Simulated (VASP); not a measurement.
LiHg:

```
Hg Li
1.0
     3.28700    0.00000    0.00000
     0.00000    3.28700    0.00000
     0.00000    0.00000    3.28700
Hg Li
1 1
Direct
  0.50000 0.50000 0.50000
  0.00000 0.00000 0.00000
```

* Program: VASP 6.6.1
* Task: relaxation of cell and atoms
* Functional: PBE
* Potentials or basis: VASP PAW PBE potentials, release 64 (Hg, Li_sv)
* Cutoff: 600 eV
* k mesh: 8 × 8 × 8
* Occupations: fermi-dirac, width 0.05 eV
* Spin: no spin polarisation

At the start: pressure 2.1 GPa; volume 17.76 Å³/atom.

**Question.** How do energy, volume and symmetry change on relaxing?

**Answer.** Over 4 steps the energy falls by 6.9 meV/atom and the volume is 18.85 Å³/atom (+6.2 %); space group Pm-3m (No. 221, to 0.05 Å).

Step by step:
| step | energy change (eV) | largest force (eV/Å) | pressure (GPa) | volume (Å³) |
| --- | --- | --- | --- | --- |
| 1 | 0.0000 | 0.0000 | 2.08 | 35.51 |
| 2 | -0.0110 | 0.0000 | 0.84 | 36.71 |
| 3 | -0.0136 | 0.0000 | 0.22 | 37.43 |
| 4 | -0.0137 | 0.0000 | 0.00 | 37.70 |

Final structure:
```xyz
2
Lattice="3.3532 0.0000 0.0000 0.0000 3.3532 0.0000 0.0000 0.0000 3.3532" Properties=species:S:1:pos:R:3 pbc="T T T"
Hg    1.6766    1.6766    1.6766
Li    0.0000    0.0000    0.0000
```

Caveat: the cutoff is under 1.25 times the usual one of these potentials, so pressure, stress and relaxed cells hold a basis-set (Pulay) error.

Run time: the PBE cell relaxation behind this (2 atoms in its input) took 89 s on one MPI rank of Intel Xeon Platinum 8375C (Ice Lake). The command was `mpirun -np 1 vasp_std > vasp.out`. The host was shared with other jobs, which can slow a run.
